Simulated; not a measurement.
Crystal: YCl.

```xyz
4
Lattice="1.8761 1.0832 9.1750 -1.8761 1.0832 9.1750 0.0000 -2.1664 9.1750" Properties=species:S:1:pos:R:3 pbc="T T T"
Y     0.0000    0.0000   21.5568
Y     0.0000    0.0000    5.9682
Cl    0.0000    0.0000   16.8370
Cl    0.0000    0.0000   10.6880
```

Base run:

```yaml
Program: an electronic-structure code
Functional: PBEsol
Potentials_or_basis: all-electron LAPW, scalar-relativistic
Cutoff: 181 eV
Density_cutoff: 726 eV
Basis_error_allowed: 0.002 eV/atom
k_mesh: 8 × 8 × 8
Occupations: fermi-dirac, width 0.05 eV
Spin: no spin polarisation
```

Its results: pressure -0.6 GPa; largest force 0.146 eV/Å.

Task: The run is repeated on the same cell with these changes: functional from PBEsol to r2SCAN. What comes out?

Result: Pressure 1.6 GPa; largest force 0.202 eV/Å.

Not every run made on this cell is shown here.

Wall times with 4 atoms in the input: PBEsol band structure, 35 s; r2SCAN band structure, 45 s. They ran on 2 threads of Arm Neoverse V1. This isn't a like-for-like benchmark. The hosts were shared, so the times are rough. The program was a development build.
